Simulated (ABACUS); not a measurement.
# NbTe2 (P-3m1) in ABACUS: reference runs, part 2 of 2

ABACUS 3.10.1.

## 3. Single point, PBE (atoms moved at random, drawn with an rms of 0.05 Å)

INPUT

```
INPUT_PARAMETERS
suffix              NbTe2
calculation         scf
basis_type          pw
pseudo_dir          ./
symmetry            1
dft_functional      pbe
ecutwfc             83
pseudo_rcut         10
nspin               1
nbands              28
ks_solver           dav
smearing_method     fd
smearing_sigma      0.00367493
scf_thr             1e-08
scf_nmax            100
mixing_type         broyden
mixing_beta         0.7
cal_force           1
cal_stress          1
out_chg             1
out_pot             2
out_elf             1
```

STRU

```
ATOMIC_SPECIES
Te 127.6000 Te.upf
Nb 92.9064 Nb.upf

LATTICE_CONSTANT
1.8897261246

LATTICE_VECTORS
3.7204640793 0.0000000000 0.0000000000
-1.8602320396 3.2220164065 0.0000000000
0.0000000000 0.0000000000 7.1482664684

ATOMIC_POSITIONS
Direct

Te
0.0
2
0.3342870000 0.6766620000 0.2511570000 1 1 1
0.6759410000 0.3433960000 0.7412000000 1 1 1

Nb
0.0
1
0.0065970000 0.0032740000 -0.0000560000 1 1 1
```

KPT

```
K_POINTS
0
Gamma
8 8 4 0 0 0
```

Potentials or basis: PseudoDojo NC SR 0.4.1 PBE standard, plane waves.

Started as:

```sh
$ OMP_NUM_THREADS=1 mpirun -np 4 abacus > log
```

running log:

```text
ABACUS v3.10.1

               Atomic-orbital Based Ab-initio Computation at UStc

 ------------------------------------------------------------------------------------

 READING GENERAL INFORMATION
                           global_out_dir = OUT.NbTe2/
                           global_in_card = INPUT
                               pseudo_dir = ./
                              orbital_dir =
                                    DSIZE = 4
                                    GSIZE = 1

 READING UNITCELL INFORMATION
                                    ntype = 2
                  lattice constant (Bohr) = 1.88973
              lattice constant (Angstrom) = 1

 READING ATOM TYPE 1
                               atom label = Te
                      L=0, number of zeta = 1
                      L=1, number of zeta = 1
                      L=2, number of zeta = 1
             number of atom for this type = 2

 READING ATOM TYPE 2
                               atom label = Nb
                      L=0, number of zeta = 1
                      L=1, number of zeta = 1
                      L=2, number of zeta = 1
             number of atom for this type = 1

                        TOTAL ATOM NUMBER = 3
DIRECT COORDINATES
    atom                   x                   y                   z     mag                  vx                  vy                  vz
taud_Te1            0.3342870000        0.6766620000        0.2511570000  0.0000        0.0000000000        0.0000000000        0.0000000000
taud_Te2            0.6759410000        0.3433960000        0.7412000000  0.0000        0.0000000000        0.0000000000        0.0000000000
taud_Nb1            0.0065970000        0.0032740000        0.9999440000  0.0000        0.0000000000        0.0000000000        0.0000000000

                          Volume (Bohr^3) = 578.259
                             Volume (A^3) = 85.689

 Lattice vectors: (Cartesian coordinate: in unit of a_0)
             +3.72046                  +0                  +0
             -1.86023            +3.22202                  +0
                   +0                  +0            +7.14827
 Reciprocal vectors: (Cartesian coordinate: in unit of 2 pi/a_0)
            +0.268784           +0.155182                  -0
                   -0           +0.310365                  -0
                   +0                  -0           +0.139894
 The esolver type has been set to : ksdft_pw

                PAO radial cut off (Bohr) = 10

 Read in pseudopotential file is Te.upf
                     pseudopotential type = NC
          exchange-correlation functional = PBE
                 nonlocal core correction = 1
                        valence electrons = 16
                                     lmax = 2
                           number of zeta = 3
                     number of projectors = 6
                           L of projector = 0
[... 5 lines left out ...]
                PAO radial cut off (Bohr) = 10

 Read in pseudopotential file is Nb.upf
                     pseudopotential type = NC
          exchange-correlation functional = PBE
                 nonlocal core correction = 1
                        valence electrons = 13
                                     lmax = 2
                           number of zeta = 4
                     number of projectors = 6
                           L of projector = 0
                           L of projector = 0
                           L of projector = 1
                           L of projector = 1
                           L of projector = 2
                           L of projector = 2
     initial pseudo atomic orbital number = 28

 SETUP THE ELECTRONS NUMBER
            electron number of element Te = 16
      total electron number of element Te = 32
            electron number of element Nb = 13
      total electron number of element Nb = 13
            AUTOSET number of electrons:  = 45
                           occupied bands = 23
                                   NBANDS = 28
                                   NLOCAL = 27

[... 120 lines left out ...]
[... K-POINTS DIRECT COORDINATES: 132 rows ...]

           k-point number in this process = 132
       minimum distributed K point number = 132
[... stars of the k points ...]

[... K-POINTS CARTESIAN COORDINATES: 132 rows ...]

[... K-POINTS DIRECT COORDINATES: 132 rows ...]

 SETUP PLANE WAVES FOR WAVE FUNCTIONS
     energy cutoff for wavefunc (unit:Ry) = 83
              fft grid for wave functions = [ 45, 45, 80 ]
                    number of plane waves = 9895
                         number of sticks = 349

 PARALLEL PW FOR WAVE FUNCTIONS
     PROC   COLUMNS(POT)             PW
        1             88           2476
        2             87           2471
        3             87           2475
        4             87           2473
 --------------- sum -------------------
        4            349           9895

 SETUP NONLOCAL PSEUDOPOTENTIALS IN PLANE WAVE BASIS
 Te non-local projectors:
 projector 1 L=0
 projector 2 L=0
 projector 3 L=1
 projector 4 L=1
 projector 5 L=2
 projector 6 L=2
 Nb non-local projectors:
 projector 1 L=0
 projector 2 L=0
 projector 3 L=1
 projector 4 L=1
 projector 5 L=2
 projector 6 L=2
      TOTAL NUMBER OF NONLOCAL PROJECTORS = 54

 Init Non-Local PseudoPotential table :
 Init Non-Local-Pseudopotential done.

                                     npwx = 1924

 Make real space PAO into reciprocal space.
       max mesh points in Pseudopotential = 1001
     dq(describe PAO in reciprocal space) = 0.01
                                    max q = 1098

 number of pseudo atomic orbitals for Te is 3
WARNING: norm of atomic wavefunction # 3 of atomic type Te is 0.999974, renormalized

 number of pseudo atomic orbitals for Nb is 4
WARNING: norm of atomic wavefunction # 3 of atomic type Nb is 0.999884, renormalized
WARNING: norm of atomic wavefunction # 4 of atomic type Nb is 0.999302, renormalized

 -------------------------------------------
 SELF-CONSISTENT
 -------------------------------------------
                                 init_chg = atomic

 PW ALGORITHM --------------- ION=   1  ELEC=   1--------------------------------
 Notice: Threshold on eigenvalues was too large.
 hsover_error=0.45 > DRHO=0.266043
 Origin diag ethr = 0.01
 New diag ethr = 0.000591206

 Density error is 0.264514981214
                          Error Threshold = 0.000591205754669
----------------------------------------------------------
     Energy           Rydberg                 eV
----------------------------------------------------------
 E_KohnSham     -543.9888867046      -7401.3485078587
 E_Harris       -546.3681038710      -7433.7194181016
 E_Fermi        0.8387888273         11.4123074706
----------------------------------------------------------
[... 87 lines left out ...]
 Density error is 4.23281784508e-09
                          Error Threshold = 1.74240177502e-10
----------------------------------------------------------
     Energy           Rydberg                 eV
----------------------------------------------------------
 E_KohnSham     -544.0977434610      -7402.8295800112
 E_KS(sigma->0) -544.0969588751      -7402.8189051731
 E_Harris       -544.0972435691      -7402.8227786331
 E_band         -45.7160772854       -621.9991412902
 E_one_elec     -241.4579043969      -3285.2033269372
 E_Hartree      137.8530511792       1875.5869827234
 E_xc           -124.6356560345      -1695.7550960377
 E_Ewald        -315.8556650371      -4297.4367900834
 E_entropy(-TS) -0.0015691717        -0.0213496764
 E_descf        0.0000000000         0.0000000000
 E_exx          0.0000000000         0.0000000000
 E_Fermi        0.8061509524         10.9682464010
----------------------------------------------------------

 charge density convergence is achieved
 final etot is -7402.82958 eV
 EFERMI = 10.968246401 eV
The vacuum level is 14.717912244 eV

 STATE ENERGY(eV) AND OCCUPATIONS    NSPIN == 1
 1/132 kpoint (Cartesian) = 0.0000 0.0000 0.0000 (1861 pws)
       1       -44.5129     0.00781250
       2       -25.8531     0.00781250
       3       -25.8512     0.00781250
       4       -25.8432     0.00781250
       5       -25.8422     0.00781250
       6       -25.8188     0.00781250
[... 170 lines left out ...]
      27        14.2974    1.89200e-31
      28        16.8322    1.81923e-53

[... levels at 126 further k points ...]

------------------------------------------------------------------------------------------
 TOTAL-FORCE (eV/Angstrom)
------------------------------------------------------------------------------------------
                       Te1         0.1519753144        -0.0786557781         0.3190998111
                       Te2        -0.0215983690        -0.0642629459         0.1137112191
                       Nb1        -0.1303769454         0.1429187241        -0.4328110303
------------------------------------------------------------------------------------------

----------------------------------------------------------------
 TOTAL-STRESS (KBAR)
----------------------------------------------------------------
        -5.8382971784        -2.2754769372         5.5695845348
        -2.2754769372        -6.4467249935        -0.4102166478
         5.5695845348        -0.4102166478         4.8836787656
----------------------------------------------------------------
 TOTAL-PRESSURE: -2.467114 KBAR

 --------------------------------------------
 !FINAL_ETOT_IS -7402.8295800112273355 eV
 --------------------------------------------
```

What came out:

```
Free energy            : -7402.8296 eV
Pressure               : -0.2 GPa
Largest force          : 0.474 eV/Å
Band gap on the k mesh : none (metal or under the smearing width)
```

Forces in eV/Å, atoms in the order of the input:
```
Te   0.152 -0.079  0.319
Te  -0.022 -0.064  0.114
Nb  -0.130  0.143 -0.433
```

Stress tensor (GPa, compression positive):
```
-0.58 -0.23  0.56
-0.23 -0.64 -0.04
 0.56 -0.04  0.49
```

The run has no spin-orbit coupling, so splittings on Te are missing.
